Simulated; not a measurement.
## ScAl3: the effect of functional

The system is ScAl3.

```xyz
4
Lattice="4.0878 0.0000 0.0000 0.0000 4.0878 0.0000 0.0000 0.0000 4.0878" Properties=species:S:1:pos:R:3 pbc="T T T"
Sc    0.0000    0.0000    0.0000
Al    2.0439    2.0439    0.0000
Al    0.0000    2.0439    2.0439
Al    2.0439    0.0000    2.0439
```

The cell is a database's computed one.

Alike in all runs:

* Program: an electronic-structure code
* Task: band structure
* Potentials or basis: all-electron LAPW, scalar-relativistic
* Basis error allowed: 0.002 eV/atom
* k mesh: 7 × 7 × 7
* Occupations: fermi-dirac, width 0.05 eV
* Spin: no spin polarisation

```csv
functional,cutoff,pressure (GPa)
PBEsol,164 eV (chosen from the basis error),?
LDA,165 eV (chosen from the basis error),-3.7
r2SCAN,164 eV (chosen from the basis error),-0.1
PBE,164 eV (chosen from the basis error),1.1
```

**Question.** What does the run with functional PBEsol give?

**Answer.** Pressure -1.1 GPa.

Cost: 4 timed runs behind this (inputs of 4 atoms) took 22 to 36 s of wall time each, on 2 threads of Intel Xeon at 2.5 GHz (Skylake/Cascade Lake). The hosts were shared, and the program was a development build.
